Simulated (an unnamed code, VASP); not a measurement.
## Rh: VASP and the unnamed code over several settings

```xyz
1
Lattice="0.0000 1.8851 1.8851 1.8851 0.0000 1.8851 1.8851 1.8851 0.0000" Properties=species:S:1:pos:R:3 pbc="T T T"
Rh    0.0000    0.0000    0.0000
```

Single points on this cell with VASP 6.6.1 and the unnamed code. Each row is one pair of runs. Alike in all rows: k mesh: 12 × 12 × 12.

| level | spin | smearing | VASP's potentials, cutoff | unnamed code's potentials, cutoff | gap on the k mesh at the Fermi level (eV), VASP | gap on the k mesh at the Fermi level (eV), the unnamed code | pressure (GPa), VASP | pressure (GPa), the unnamed code |
| --- | --- | --- | --- | --- | --- | --- | --- | --- |
| RPBE | non-collinear, zero start, SOC | fermi-dirac, width 0.1 eV | VASP PAW PBE potentials, release 64 (Rh_pv), 520 eV | unnamed-code PAW, 420 eV | none | none | 19.2 | 18.9 |
| r2SCAN | off | fermi-dirac, width 0.05 eV | VASP PAW PBE potentials, release 64 (Rh_pv), 520 eV | unnamed-code PAW, 500 eV | none | none | 8.3 | 6.9 |
| revPBE | off | fermi-dirac, width 0.05 eV | VASP PAW PBE potentials, release 64 (Rh_pv), 520 eV | PseudoDojo standard (PBEsol files), 1197 eV | none | none | 17.1 | 17.2 |
| LDA | off | fermi-dirac, width 0.05 eV | VASP PAW LDA potentials, release 64 (Rh_pv), 520 eV | unnamed-code PAW, 420 eV | none | none | -3.3 | -4.2 |
| PBE | off | fermi-dirac, width 0.05 eV | VASP PAW PBE potentials, release 64 (Rh_pv), 520 eV | unnamed-code PAW, 420 eV | none | none | 13.7 | 13.5 |

Pressure (GPa): the two programs differ by at most 1.35.

A gap of «none» marks a metal or a gap that the smearing closes.

Caveats: the potentials were made for another functional, which shifts forces and pressure (some rows); so large a pressure means that the cell lies far from this level's equilibrium, or that cutoff or potentials fall short (VASP); the PAW data sets were made with another functional, which shifts forces and pressure a little (VASP); the PAW data sets come from PBE, with cores solved anew for the run's functional, which leaves a small shift of forces and pressure (unnamed code).

Wall times: LDA single point in the unnamed code, 0.78 s on 2 threads; r2SCAN single point in the unnamed code, 1.1 s on 2 threads; RPBE single point with spin-orbit coupling in the unnamed code, 3.1 s on one thread. Between them, the runs used 1 to 2 threads of various AMD EPYC, Arm Neoverse and Intel Xeon processors. The times give a sense of scale, and aren't a controlled comparison. The hosts were shared, and the unnamed code was a development build.
